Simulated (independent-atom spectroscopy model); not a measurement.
**Cs₂Pt₃S₄: X-ray fluorescence**

Material: Cs₂Pt₃S₄, density 6.893 g/cm³ (from a cell in the Crystallography Open Database). Simulated primary fluorescence of a thick homogeneous sample (Sherman equation, xraylib cascade cross sections); no secondary enhancement or detector response. Only a fixed set of main lines is modelled (Kα, Kβ; from Sc Lℓ, Lη, Lα, Lβ1-4,6,15, Lγ1-3; from Gd Mα and Mβ, which are rough), and Siegbahn partners within 80 eV are merged at their weighted mean. Lines under 1 keV or 0.3 % are left out.

Conditions: 17.479 keV photons, incidence 30°, take-off 60° from the surface.

```
energy (keV)  assignment  relative intensity  depth (μm)
       2.050    Pt Mα1,2                 3.3        0.92
       2.127       Pt Mβ                 1.7        0.94
       4.285    Cs Lα1,2                 1.7         1.5
       4.620      Cs Lβ1                 1.2         1.7
       4.690    Cs Lβ3,4                0.73         1.8
       4.935   Cs Lβ2,15                0.35         2.0
       8.266       Pt Lℓ                 4.6         3.8
       9.362      Pt Lα2                11.2         4.5
       9.443      Pt Lα1               100.0         4.6
       9.975       Pt Lη                 1.8         4.9
      10.840      Pt Lβ6                 1.6         5.4
      10.854      Pt Lβ4                 7.1         5.4
      11.071      Pt Lβ1                77.4         5.6
      11.235      Pt Lβ3                 8.7         5.6
      11.248   Pt Lβ2,15                25.3         5.7
      12.942      Pt Lγ1                13.9         5.1
      13.273      Pt Lγ2                 1.7         5.3
      13.361      Pt Lγ3                 2.0         4.7
```

The depth is the 1/e sampling depth of each line in this geometry.

Question: How do the shares of the listed intensity compare with the atomic fractions?

Answer: Pt: 98.5 % of the intensity, 33.3 % of the atoms; Cs: 1.5 % of the intensity, 22.2 % of the atoms. Excitation, fluorescence yield and absorption in the matrix differ from line to line. No peak is listed for S (not excited, outside the range or under the cut).
